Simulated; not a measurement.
Field gradients at the nuclei in Si3N4

The cell is an entry of the Crystallography Open Database (COD), ions relaxed with PBE at fixed cell.

Space group P31c (No. 159); a = 7.7660, c = 5.6297 Å, γ = 120.00°.

| site | Wyckoff | site symmetry | x | y | z |
| --- | --- | --- | --- | --- | --- |
| Si1 | 6c | 1 | 0.0824 | 0.5118 | 0.6789 |
| Si7 | 6c | 1 | 0.2536 | 0.1677 | 0.4719 |
| N13 | 2a | 3.. | 0.0000 | 0.0000 | 0.4731 |
| N15 | 2b | 3.. | 0.3333 | 0.6667 | 0.6208 |
| N17 | 6c | 1 | 0.6559 | 0.6101 | 0.4519 |
| N23 | 6c | 1 | 0.3162 | 0.3187 | 0.7188 |

One atom of each set is listed.

All values are calculated (DFT, PBE, plane waves and PAW (field gradients read without the response of the frozen cores, which leaves them typically 4 to 6 % off), scalar-relativistic, 420 eV cutoff, Γ-centred 4×4×5 k-points, Fermi–Dirac smearing 0.02 eV), not measured.

C_Q = eQV_zz/h, which is 24.18 MHz for Q = 1 b and V_zz = 10²¹ V/m²; η = (V_xx − V_yy)/V_zz.

¹⁴N: I = 1, Q = 20.44 mb. Q values from Pyykkö, Mol. Phys. 116, 1328 (2018).

```json
{"site": "Si1", "atoms": "6", "first shell": "4 N at 1.73–1.75 Å", "V_zz (10²¹ V/m²)": "-1.37", "η": "0.95", "C_Q (MHz)": "–"}
{"site": "Si7", "atoms": "6", "first shell": "4 N at 1.72–1.74 Å", "V_zz (10²¹ V/m²)": "0.80", "η": "0.73", "C_Q (MHz)": "–"}
{"site": "N13", "atoms": "2", "first shell": "3 Si at 1.74 Å", "V_zz (10²¹ V/m²)": "-5.75", "η": "0.00", "C_Q (MHz)": "-2.84"}
{"site": "N15", "atoms": "2", "first shell": "3 Si at 1.73 Å", "V_zz (10²¹ V/m²)": "-3.99", "η": "0.00", "C_Q (MHz)": "-1.97"}
{"site": "N17", "atoms": "6", "first shell": "3 Si at 1.74–1.75 Å", "V_zz (10²¹ V/m²)": "-4.77", "η": "0.13", "C_Q (MHz)": "-2.36"}
{"site": "N23", "atoms": "6", "first shell": "3 Si at 1.72–1.75 Å", "V_zz (10²¹ V/m²)": "-4.59", "η": "0.11", "C_Q (MHz)": "-2.27"}
```

An axis of threefold or higher order runs through N13 and N15, so V_zz lies along it and η is zero. At N17 and N23 V_zz stands upright on the plane through its three neighbours (within 4°) in each case.

Si has no stable isotope with a ground-state quadrupole moment in the table, so no C_Q is given.

Where η is near 1 the sign of V_zz means little.

Run time: the run behind this (28 atoms in its input) took 67 s (wall time) on one thread of Arm Neoverse V1. The command was `dft run input.yaml --threads 1 --pin off --max-ram 2560MiB --backend cpu --events-out ev --progress --plain --runs-dir out`. The host was shared, and the program was a development build.
